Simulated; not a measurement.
Runs of the program on GaGeTe. Symmetry: R-3m, No. 166, trigonal system. The conventional cell has a = 4.072 Å, b = 4.072 Å, c = 36.015 Å, α = 90.00°, β = 90.00°, γ = 120.00°. Te (site symmetry 3m) has 3 Ga at 2.67 Å as nearest neighbours. Ge (site symmetry 3m) is surrounded by 1 Ga at 2.44 Å and 3 Ge at 2.48 Å. Around Ga (site symmetry 3m) lie 1 Ge at 2.44 Å and 3 Te at 2.67 Å. The cell is a database's computed one.

| level | gap on the mesh (eV) | pressure (GPa) | relaxed volume (Å³/atom) |
| --- | --- | --- | --- |
| PBE+D4 | - | 0.0 | 27.29 |
| PBE+D3(BJ) | none | 0.0 | 27.60 |
| PBEsol+D4 | none | 0.0 | 26.42 |
| PBEsol+D3(BJ) | - | 0.0 | (a) |

Alike in all rows: task relaxation of cell and atoms; potentials or basis built-in PAW; no spin polarisation; cell relaxed; k mesh 8 × 8 × 8; cutoff (eV) 420; smearing fermi-dirac 0.05 eV.

Q: Estimate the missing entries.

A: (a) 26.05.

Caveats: the plane-wave basis is chosen anew once the cell has moved, so the energies of steps on either side of that aren't comparable; pairwise dispersion overbinds metals, which lowers pressure and volume (some runs); the PAW data sets come from PBE, with cores solved anew for the run's functional, which leaves a small shift of forces and pressure (some runs).

A k mesh can miss the band edges, and the runs leave out spin-orbit coupling on Ga, Ge, Te.

A gap of «none» marks a metal or a gap under the smearing width.

Wall times with 6 atoms in the input: PBE+D4 cell relaxation, 96 s; PBE+D3(BJ) cell relaxation, 1.9 min; PBEsol+D3(BJ) cell relaxation, 2 min; PBEsol+D4 cell relaxation, 2.2 min. They ran on 2 threads of Arm Neoverse V1. The times give a sense of scale, and aren't a controlled comparison. The hosts were shared, so the times are rough. The program was a development build.
